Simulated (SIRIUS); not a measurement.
**CeO2: equation of state with PBEsol**

**The experiment to reproduce.**

“Atomistic and experimental study on thermal conductivity of bulk and porous cerium dioxide”, 2019, pmc:6474893 quotes, for a bulk crystal of CeO2 at 300 K: bulk modulus 204 GPa.

CeO2:

```
Ce O
1.0
     0.00000    2.70365    2.70365
     2.70365    0.00000    2.70365
     2.70365    2.70365    0.00000
Ce O
1 2
Direct
  0.00000 0.00000 0.00000
  0.75000 0.75000 0.75000
  0.25000 0.25000 0.25000
```

- Program: SIRIUS 7.12.0
- Task: equation of state
- Functional: PBEsol
- Potentials or basis: all-electron FP-LAPW
- Cutoff: 276 eV
- Basis: apw+lo standard
- k mesh: 9 × 9 × 9
- Occupations: fermi-dirac, width 0.05 eV
- Spin: collinear spin, ferromagnetic start
- Starting moments: [1.0, 0.0, 0.0] μB

| Property | Result |
| --- | --- |
| Equilibrium volume | 13.10 Å³/atom |
| Bulk modulus | 194 GPa |
| Pressure derivative of the bulk modulus | 4.7 |

Energy against volume, from the lowest point:
```csv
volume (Å³/atom),energy (meV/atom)
12.385,26.04
12.648,9.83
12.912,1.39
13.175,0.00
13.439,4.79
13.702,15.04
13.966,30.34
```

All runs of the series together: 14 min on 2 threads of AMD EPYC 9R45 96-Core Processor (Zen 5) (shared host).

A measured bulk modulus of CeO2 is 204 GPa (300 K; quoted in “Atomistic and experimental study on thermal conductivity of bulk and porous cerium dioxide”, 2019, pmc:6474893); the calculated 194 GPa misses it by -5.0 %. The fit is for a static lattice scaled at fixed shape and fixed fractional positions. The cell as given is a measured one (13.18 Å³/atom); PBEsol puts the equilibrium volume -0.6 % from it, thermal expansion not counted.

Caveat: the magnetic or orbital state may not be the lowest; without U or exact exchange the f levels are misplaced, which can shift volumes. The state reached can hang on the start; a lower one may exist.
